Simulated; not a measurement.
# Tl₂SnHgTe₄ (I-42m) by several functionals

All numbers come from an electronic-structure code. Computed at 0 K without zero-point motion; no magnetic order is allowed.

Structure: an 8-atom cell of Tl₂SnHgTe₄ from a published structure, at its r2SCAN+rVV10 minimum. The symmetry is I-42m (No. 121, tetragonal); conventional cell a = 8.491 Å, c = 7.224 Å, 32.55 Å³ an atom. Tl has 8 Te at 3.56–3.64 Å and 2 Tl at 3.61 Å; Sn has 4 Te at 2.79 Å; Hg has 4 Te at 2.88 Å; Te has 1 Sn at 2.79 Å and 1 Hg at 2.88 Å and 4 Tl at 3.56–3.64 Å.

```
Tl Sn Hg Te
1.0
    -4.24573    4.24573    3.61175
     4.24573   -4.24573    3.61175
     4.24573    4.24573   -3.61175
Tl Sn Hg Te
2 1 1 4
Direct
  0.50000 0.00000 0.50000
  0.00000 0.50000 0.50000
  0.00000 0.00000 0.00000
  0.50000 0.50000 0.00000
  0.42129 0.42129 0.36362
  0.57871 0.94233 0.00000
  0.05767 0.05767 0.63638
  0.94233 0.57871 0.00000
```

On this one geometry the levels give:
```tsv
level	k mesh	gap (eV)	kind	edges	least direct gap (eV)
PBE	6×6×6	0.01	indirect	M → X–P (0.50)	0.37
PBE+SOC	6×6×6	none (overlap 0.04)	–	–	–
r2SCAN	6×6×6	0.25	indirect	M → X–P (0.50)	0.64
HSE06	4×4×4	0.47	indirect	M → X–P (0.50)	0.82
```
All runs use a smearing of 0.02 eV.
Wave cutoffs: 420 eV, 500 eV (r2SCAN).
Points off the special ones are mesh points or PBE's searched band edges, reused at the other levels.

HSE06 gives an indirect gap of 0.47 eV, from M to X–P (0.50 of the way from X); the least direct gap is 0.82 eV at Z. Spin-orbit coupling changes the PBE gap by -0.05 eV, and no gap is left.

The levels disagree on the kind of gap: indirect with PBE, r2SCAN, HSE06; no gap with PBE+SOC.

Only the levels marked +SOC include spin-orbit coupling.

Gaps or overlaps of about a tenth of an eV are at the limit of these meshes: between the points read a gap can be smaller or closed.
